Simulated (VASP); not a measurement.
SnAs:

```xyz
2
Lattice="0.0000 2.8405 2.8405 2.8405 0.0000 2.8405 2.8405 2.8405 0.0000" Properties=species:S:1:pos:R:3 pbc="T T T"
Sn    0.0000    0.0000    0.0000
As    2.8405    2.8405    2.8405
```

* Program: VASP 6.6.1
* Task: relaxation of cell and atoms
* Functional: HSE06
* Potentials or basis: VASP PAW PBE potentials, release 64 (Sn_d, As)
* Cutoff: 520 eV
* k mesh: 6 × 6 × 6
* Occupations: gaussian, width 0.02 eV
* Spin: no spin polarisation

At the start: pressure 1.6 GPa; volume 22.92 Å³/atom.

How do energy, volume and symmetry change on relaxing?

Over 3 steps the energy falls by 2.2 meV/atom and the volume is 23.38 Å³/atom (+2.0 %); space group Fm-3m (No. 225, to 0.05 Å).

Step by step:
| step | energy change (eV) | largest force (eV/Å) | pressure (GPa) | volume (Å³) |
| --- | --- | --- | --- | --- |
| 1 | 0.0000 | 0.0000 | 1.56 | 45.84 |
| 2 | -0.0027 | 0.0000 | -0.90 | 47.33 |
| 3 | -0.0044 | 0.0000 | 0.02 | 46.75 |

Final structure:
```
Sn As
1.0
     0.00000    2.85926    2.85926
     2.85926    0.00000    2.85926
     2.85926    2.85926    0.00000
Sn As
1 1
Direct
  0.00000 0.00000 0.00000
  0.50000 0.50000 0.50000
```

Caveat: the PAW data sets were made with another functional, which shifts forces and pressure a little.

Timing: the HSE06 cell relaxation behind this (2 atoms in its input) took 12 min (wall time) on 4 MPI ranks of Intel Xeon 6975P-C (Granite Rapids). Launch command: `mpirun -np 4 vasp_std > vasp.out`. The host was shared, so the time is rough.
